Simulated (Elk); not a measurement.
Rh: interstitial charge as volume per atom varies

All results are calculated (Elk 11.2.3 patched). All-electron APW+lo DFT of a crystal at fixed atoms; charges and moments inside the muffin-tin spheres and between them, moments signed along the start.

Cell of the first row (space group Fm-3m, No. 225):
```
Rh
1.0
      0.0000     1.8627     1.8627
      1.8627     0.0000     1.8627
      1.8627     1.8627     0.0000
Rh
1
Direct
  0.00000 0.00000 0.00000
```

Settings of every row: method all-electron APW+lo; functional PBE; relativity scalar; k mesh 15x15x15; filling fermi-dirac; smearing width 0.0544 eV; radius times cutoff 8; density cutoff 16 1/bohr; wave l max 10; potential l max 7; inner l max 3; radial mesh scale 2; empty states per atom 8; radial step 4; loop limit 120; point nuclei yes; added local orbitals none.

Atom:
| element | start moment (sign of the seed field) | sphere radius (Å) |
| --- | --- | --- |
| Rh | 0 | 1.2383 |

Limits: run without spin polarisation, so a magnetic state may lie lower.

| row | volume per atom (Å³) | interstitial charge (electrons) |
| --- | --- | --- |
| 1 | 12.927 | 1.5619 |
| 2 | 12.933 | 1.5629 |
| 3 | 13.202 | 1.6011 |
| 4 | 13.477 | ? |
| 5 | 13.614 | 1.6547 |
| 6 | 13.752 | 1.6713 |
| 7 | 13.889 | 1.6874 |
| 8 | 14.027 | 1.7027 |
| 9 | 14.164 | 1.7176 |
| 10 | 14.302 | 1.7319 |
| 11 | 14.577 | 1.7589 |

Question: what interstitial charge should row 4 give?

Worked fit of interstitial charge. Take t = volume per atom − 14, in Å³. The shown rows have t = -1.073, -1.067, -0.798, -0.386, -0.248, -0.111, 0.027, 0.164, 0.302, 0.577. Least squares give interstitial charge = 1.69989 + 0.111242 × t − 0.016048 × t² electrons; a straight line predicts inner rows, each left out in turn, worse (root mean square 0.0041 against 0.00015 electrons). The rows lie off it by -0.0002, 0.0000, 0.0002, 0.0001, 0.0000, 0.0001, -0.0002, -0.0001, -0.0001, 0.0002. The withheld row has t = -0.523, so the fit gives 1.69989 + 0.111242 × (-0.523) − 0.016048 × (-0.523)² = 1.6373 electrons.

The calculation gave 1.6376 electrons. The fit lies 0.0003 electrons (0.15 % of the column's range) below it; its largest miss of a shown row is 0.0002 electrons.

Timing: 11 timed runs behind this needed 18 to 28 s of wall time each (median 26 s), on one thread of Arm Neoverse N1 (where recorded). Launch command of the longest: `OMP_NUM_THREADS=1 elk`. Some hosts were shared with other jobs.
